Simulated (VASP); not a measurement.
# Settings for MgTe: self-consistent run

MgTe, P3m1 (no. 156), 4 atoms in the cell. PBE, spin-orbit coupling; PAW potentials Te, Mg (PBE set). VASP 6.6.1. The cell is changed on purpose: last atom moved by 0.04 Å along z, cell strained by +1.0% along z.

Wanted: stress within 0.2 GPa.

POSCAR:
```
MgTe
1.0
    4.5200000000      0.0000000000      0.0000000000
   -2.2600000000      3.9144348251      0.0000000000
    0.0000000000      0.0000000000      7.4033000000
Te Mg
2 2
Direct
    0.6666666700      0.3333333300      0.8850000000
    0.3333333300      0.6666666700      0.3850000000
    0.6666666700      0.3333333300      0.5000000000
    0.3333333300      0.6666666700      0.0054570300
```

The series start from Plane-wave cutoff (eV): 260; k-point mesh: 6 × 6 × 3; Precision mode (PREC): Accurate; Aspherical gradient terms in the spheres (LASPH): yes; Electronic threshold (eV): 1e-6. Each series keeps the choices made before it, and each single choice may use up half of a tolerance.

## Plane-wave cutoff (eV)

| Plane-wave cutoff (eV) | Stress, largest deviation (GPa) | SCF iterations |
|---|---|---|
| 200 | 0.06 | 15 |
| 230 | 0.03 | 15 |
| 260 | 0.01 | 15 |
| 300 | 0.01 | 15 |
| 360 | 0.01 | 15 |
| 450 | 0.00 | 15 |
| 550 (reference) | 0.00 | 15 |

## k-point mesh

| k-point mesh | Stress, largest deviation (GPa) | SCF iterations |
|---|---|---|
| 2 × 2 × 1 | 2.76 | 16 |
| 3 × 3 × 2 | 0.57 | 15 |
| 4 × 4 × 2 | 0.13 | 15 |
| 5 × 5 × 3 | 0.04 | 15 |
| 6 × 6 × 3 | 0.01 | 15 |
| 7 × 7 × 4 | 0.00 | 15 |
| 9 × 9 × 5 (reference) | 0.00 | 15 |

## Precision mode (PREC)

| Precision mode (PREC) | Stress, largest deviation (GPa) | SCF iterations | Time (s) |
|---|---|---|---|
| SingleN | 0.13 | 15 | 20 |
| Normal | 0.00 | 15 | 19 |
| Accurate (reference) | 0.00 | 15 | 33 |

## Aspherical gradient terms in the spheres (LASPH)

| Aspherical gradient terms in the spheres (LASPH) | Stress, largest deviation (GPa) | SCF iterations | Time (s) |
|---|---|---|---|
| yes | 0.00 | 15 | 19 |
| no | 0.00 | 15 | 13 |

## Electronic threshold (eV)

| Electronic threshold (eV) | Stress, largest deviation (GPa) | SCF iterations | Time (s) |
|---|---|---|---|
| 0.001 | 0.00 | 10 | 9.8 |
| 0.0001 | 0.01 | 12 | 11 |
| 1e-5 | 0.01 | 13 | 11 |
| 1e-6 | 0.00 | 15 | 13 |
| 1e-7 | 0.00 | 15 | 13 |
| 1e-8 (reference) | 0.00 | 19 | 16 |

## Question

The rows run from the loosest to the tightest (no order: aspherical gradient terms in the spheres). For each series: choose the loosest value from which every tighter one stays within half of the tolerance; where there is no order, keep the first row unless others stay within half of the tolerance and take at least 30 % less time, and then take the fastest.

## Answer

- Plane-wave cutoff (eV): 200
- k-point mesh: 5 × 5 × 3
- Precision mode (PREC): Normal
- Aspherical gradient terms in the spheres (LASPH): no
- Electronic threshold (eV): 0.001

## All choices together

| Input | Stress, largest deviation (GPa) |
|---|---|
| the program's defaults (naive) | 0.14 |
| chosen settings | 0.08 |
| reference settings throughout | 0.00 |

The tolerance is met.

The naive input against the chosen one: 4 × 4 × 2 k points instead of 5 × 5 × 3; ISMEAR left to the program instead of 0; SIGMA left to the program instead of 0.03; PREC left to the program instead of Normal; LASPH left to the program instead of no; LREAL left to the program instead of no; ALGO left to the program instead of Normal; EDIFF left to the program instead of 0.001; NELM left to the program instead of 200.

Values of the reference run: Stress: 2.529, 0, 0, 0, 2.529, 0, 0, 0, 1.04 GPa.

## The input

INCAR:
```
ALGO     = Normal         # electronic algorithm
EDIFF    = 0.001          # SCF threshold, eV
EFERMI   = MIDGAP       
ENCUT    = 200            # plane-wave cutoff, eV
GGA      = PE             # functional
GGA_COMPAT= False        
ISIF     = 2              # what is computed and relaxed
ISMEAR   = 0              # smearing method
LASPH    = False          # aspherical terms in the spheres
LCHARG   = False          # write CHGCAR
LORBIT   = 11             # projections on sites
LREAL    = False          # projectors in reciprocal space
LSORBIT  = True           # spin-orbit coupling
LWAVE    = False          # write WAVECAR
MAGMOM   = 0 0 0 0 0 0 0 0 0 0 0 0 # initial moments
NELM     = 200            # most SCF steps
PREC     = Normal         # precision mode
SIGMA    = 0.03           # smearing width, eV
```

KPOINTS:
```
Automatic mesh
0
Gamma
  5 5 3
  0 0 0
```

Commands:
```
cat potpaw_PBE.64/Te/POTCAR potpaw_PBE.64/Mg/POTCAR > POTCAR
mpirun -np 1 vasp_ncl > vasp.out
```

The naive input happens to agree within the tolerance here, in 6.2 s.

The chosen input took VASP 6.6.1 9.8 s on 1 core (Intel Xeon 6975P-C (Granite Rapids)), a shared host.
